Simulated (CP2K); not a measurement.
Runs of CP2K 2026.2 on Mo2C. Symmetry: P-3m1, No. 164, trigonal system. The conventional cell has a = 3.056 Å, b = 3.056 Å, c = 4.639 Å, α = 90.00°, β = 90.00°, γ = 120.00°. Mo (site symmetry 3m) has 3 C at 2.11 Å as nearest neighbours. C (site symmetry -3m) has 6 Mo at 2.11 Å as nearest neighbours. The cell comes from a database or a generator and needn't be the stable form of this composition.

| task | level | potentials or basis | cell | k mesh | smearing | EPS_DEFAULT | NGRIDS | EXTRAPOLATION | optimiser | most steps | gap on the mesh (eV) | pressure (GPa) | largest force (eV/Å) |
| --- | --- | --- | --- | --- | --- | --- | --- | --- | --- | --- | --- | --- | --- |
| relaxation of cell and atoms | LDA | GTH_POTENTIALS Mo GTH-PADE-q14, C GTH-PADE-q4; TZVP-MOLOPT-PBE-GTH basis | relaxed | 8 × 8 × 5 | fermi-dirac 0.1 eV | 1.0E-9 | 5 | USE_PREV_P | BFGS | 40 | none | 0.0 | 0.02 |
| band structure | r2SCAN | POTENTIAL_UZH Mo GTH-SCAN-q14, C GTH-SCAN-q4; TZVP-MOLOPT-SCAN-GTH basis | as given | 10 × 10 × 6 | fermi-dirac 0.0259 eV | 1.0E-10 | 5 | - | - | - | none | 2.7 | 0.19 |
| band structure | SCAN | POTENTIAL_UZH Mo GTH-SCAN-q14, C GTH-SCAN-q4; TZVP-MOLOPT-SCAN-GTH basis | as given | 10 × 10 × 6 | fermi-dirac 0.1 eV | 1.0E-9 | 4 | - | - | - | none | (a) | (b) |
| band structure | TASK | POTENTIAL_UZH Mo GTH-SCAN-q14, C GTH-SCAN-q4; TZVP-MOLOPT-SCAN-GTH basis | as given | 10 × 10 × 6 | fermi-dirac 0.01 eV | 1.0E-10 | 5 | - | - | - | none | 5.1 | 0.19 |
| band structure | LDA | GTH_POTENTIALS Mo GTH-PADE-q14, C GTH-PADE-q4; TZVP-MOLOPT-PBE-GTH basis | as given | 10 × 10 × 6 | fermi-dirac 0.05 eV | 1.0E-9 | 5 | - | - | - | none | -8.6 | 0.03 |

Alike in all rows: no spin polarisation.

Question: Estimate the missing entries.

Answer: (a) 0.7; (b) 0.15.

Caveats: the basis of atomic orbitals isn't converged, which shifts pressures, moduli and gaps; more than 0.5 GPa of stress was left at the end, so the final cell isn't listed (some runs); the potentials were made for another functional, which shifts forces and pressure (some runs).

A k mesh can miss the band edges, and the runs leave out spin-orbit coupling on Mo.

A gap of «none» marks a metal or a gap under the smearing width.

Not every run made on this cell is shown here.

Wall times with 3 atoms in the input: LDA band structure, 1.9 min; SCAN band structure, 3.9 min; r2SCAN band structure, 4.2 min; TASK band structure, 4.7 min; LDA cell relaxation, 11 min. They ran on one thread of Arm Neoverse V1 or Arm Neoverse V2. Launch command of the longest: `OMP_NUM_THREADS=1 cp2k.psmp -i mo2c_vcrelax.inp -o mo2c_vcrelax.out`. This isn't a like-for-like benchmark. The hosts were shared with other jobs, which can slow a run.
